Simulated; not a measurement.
Input and command of a calculation (plane waves; scalar-relativistic PAW potentials unless the input names others):

```yaml
crystal:
  lattice:
    - [-3.6299990406, 0.0, 0.0]
    - [-1.8149995203, -3.1436713848, 0.0]
    - [-4.5373173007, -2.619621365, 11.7]
  atoms:
    - { symbol: Zr, position: [-0.624975, -0.624975, 0.75] }
    - { symbol: Zr, position: [-0.208325, -0.208325, 0.25] }
    - { symbol: S, position: [-0.3954708467, -0.3954708467, 0.8746] }
    - { symbol: S, position: [0.0211791533, 0.0211791533, 0.3746] }
    - { symbol: S, position: [0.5621708467, 0.5621708467, 0.1254] }
    - { symbol: S, position: [0.1455208467, 0.1455208467, 0.6254] }
basis:
  ecutwfc: 420
kpoints:
  mp_grid: { grid: [8, 8, 3] }
hamiltonian:
  xc: pbesol
  hubbard: { sites: [{ species: Zr, l: d, u_eff: 5.0 }], double_counting: fll }
scf:
  occupations: { method: cold, width: 0.005 }
output:
  forces: true
  eigenvalues: true
  stress: true
```

```bash
dft run input.yaml --threads 2 --pin off --max-ram 5120MiB --backend cpu --events-out ev --progress --plain --runs-dir out
```

Abridged log:
```
Zr: projections on atomic orbitals take those of the free atom [Ar 3d10] 4s2 4p6 4d2 5s2, of charge +0.00 (hamiltonian.pseudopotentials.projection_atoms); the dataset's partial waves leave at most 4.4e-6 of an orbital's norm unspanned inside its sphere
S: projections on atomic orbitals take those of the free atom [Ne] 3s2 3p4, of charge +0.00 (hamiltonian.pseudopotentials.projection_atoms); the dataset's partial waves leave at most 1.6e-7 of an orbital's norm unspanned inside its sphere
Pseudopotentials: kind: paw
Pseudopotential: Zr, paw, valence charge 12, recommended cutoff 420 eV (normal)
Pseudopotential: S, paw, valence charge 6, recommended cutoff 420 eV (normal)
Functional definition: PBEsol
Crystal: 6 atoms, lattice volume = 133.515 Å³
Basis set: ecut = 420 eV, 2587 PW (Γ), exchange–correlation on 50×50×180 points (8 copies of the dense FFT grid, shifted against one another)
Bands: 30, of which v1, the nominal top of the filled ones, is band 24 counted from 1 (23 counted from 0)
Symmetry: 4 space group operations
Space group: C2/m (ITA 12), of the structure as read, at distance tolerance 5.1e-5 Å
k-points: 57 of 192
Initial density: superposition of atomic densities (chi_scale 0.1, normalization cell, long waves of neutral atoms under a Hubbard term (reshape's long-wave potential 0.06 eV rms, cloud 2.80 Å wide))
Initial wavefunctions: pseudopotential atomic-orbital guess
Functional: x = pbesol(κ = 0.804, μ = 0.12345679), c = pbesol(β = 0.046)
SCF iter   1: F=—  HF=-11798.084635 eV  |F-HF|=—  |Δ(HF+E_count)|=         —  Δρ=4.42e-2  dr2=5.54e0  ethr=3.10e-3  ⟨swp⟩=6.2  Hψ=7694  notcnv=0
SCF iter   2: F=—  HF=-11797.213575 eV  |F-HF|=—  |Δ(HF+E_count)|=   8.71e-1  S|Δr|=    0.00e0  Δρ=2.26e-2  dr2=1.35e0  ethr=3.10e-3  ⟨swp⟩=2.0  Hψ=3070  notcnv=0  defer=65
SCF iter   3: F=—  HF=-11797.075196 eV  |F-HF|=—  |Δ(HF+E_count)|=   1.38e-1  S|Δr|=    0.00e0  Δρ=5.19e-3  dr2=3.81e-2  ethr=2.82e-3  ⟨swp⟩=2.0  Hψ=2697  notcnv=0  defer=85
SCF iter   4: F=—  HF=-11797.084805 eV  |F-HF|=—  |Δ(HF+E_count)|=   9.61e-3  S|Δr|=    0.00e0  Δρ=1.10e-3  dr2=3.41e-3  ethr=7.93e-5  ⟨swp⟩=2.4  Hψ=2617  notcnv=0  defer=99
SCF iter   5: F=—  HF=-11797.085724 eV  |F-HF|=—  |Δ(HF+E_count)|=   9.19e-4  S|Δr|=    0.00e0  Δρ=4.43e-4  dr2=7.35e-4  ethr=7.10e-6  ⟨swp⟩=2.6  Hψ=2812  notcnv=0  defer=99
SCF iter   6: F=—  HF=-11797.086077 eV  |F-HF|=—  |Δ(HF+E_count)|=   3.54e-4  S|Δr|=    0.00e0  Δρ=2.17e-4  dr2=1.35e-4  ethr=1.53e-6  ⟨swp⟩=2.0  Hψ=2502  notcnv=0  defer=99
SCF iter   7: F=—  HF=-11797.086136 eV  |F-HF|=—  |Δ(HF+E_count)|=   5.89e-5  S|Δr|=    0.00e0  Δρ=7.23e-5  dr2=1.92e-5  ethr=2.81e-7  ⟨swp⟩=2.0  Hψ=2344  notcnv=0  defer=99
SCF iter   8: F=—  HF=-11797.086149 eV  |F-HF|=—  |Δ(HF+E_count)|=   1.25e-5  S|Δr|=    0.00e0  Δρ=1.31e-5  dr2=4.59e-7  ethr=4.01e-8  ⟨swp⟩=2.0  Hψ=2406  notcnv=0  defer=99
SCF iter   9: F=-11797.086149 eV  HF=-11797.086149 eV  |F-HF|=7.01e-9  |Δ(HF+E_count)|=   5.42e-7  S|Δr|=    0.00e0  Δρ=3.45e-6  dr2=2.60e-8  ethr=2.08e-10  ⟨swp⟩=11.1  Hψ=7914  notcnv=0
SCF 1 converged in 9 iterations: F = -11797.086149 eV  dr2 = 2.60e-8
SCF converged after 9 iterations
Stability not checked: this state was not tested for a lower state beside it, because cold or Methfessel-Paxton smearing, or corrected tetrahedra, fill the levels in a way that the test cannot read (fill_not_monotonic; see scf.lower_state_search)
Free energy (F): -11797.086149 eV
Harris-Foulkes:  -11797.086149 eV  (|F-HF|=7.01e-9)
Internal energy: -11797.086149 eV  (E = F + TS)
E sigma→0 (E₀):  -11797.086149 eV
Fermi energy:    8.391187 eV
Step filling:    the computed levels leave a gap of 1.4152 eV = 283.0 smearing widths at the electron count; against every level under it full and every level over it empty, smearing changes F+E_penalty+E_count by +0.00e0 meV and its σ→0 estimate by +0.00e0 meV
--- Forces (eV/Å), atoms counted from 1 ---
  atom   1  Zr     0.00528623     0.00305200    -0.02893190
  atom   2  Zr    -0.00528623    -0.00305200     0.02893190
  atom   3  S      0.09266715     0.05350140     0.01769792
  atom   4  S     -0.01310226    -0.00756459     0.21742696
  atom   5  S     -0.09266715    -0.05350140    -0.01769792
  atom   6  S      0.01310226     0.00756459    -0.21742696
--- Stress (GPa, compression-positive) ---
        5.827715       0.041711      -0.505354
        0.041711       5.779551      -0.291766
       -0.505354      -0.291766       3.028324
  P = ⅓ Tr σ = 4.8785 GPa (48.785 kbar)
Occupation matrices written to <dir>
```

Apart from outputs and empty bands, the input differs from a reference run on usual settings in scf.occupations.method: "gaussian" → "cold"; scf.occupations.width: 0.05 → 0.005; hamiltonian.hubbard: not typed → {"sites": [{"species": "Zr", "l": "d", "u_eff": 5.0}], "double_counting": "fll"}. The reference, at the same geometry (not necessarily relaxed), gave pressure -0.16 GPa, largest force 0.238 eV/Å, gap on the mesh 0.61 eV. This run converged in 9 SCF iterations (reference: 7) with an energy at zero smearing 1.5 eV/atom above the reference's (the Hamiltonian itself differs), pressure 4.88 GPa, largest force 0.218 eV/Å, gap on the mesh 1.42 eV.

Time: 11 s on 2 threads of Arm Neoverse V1, with other jobs on the host, peak memory 0.64 GiB.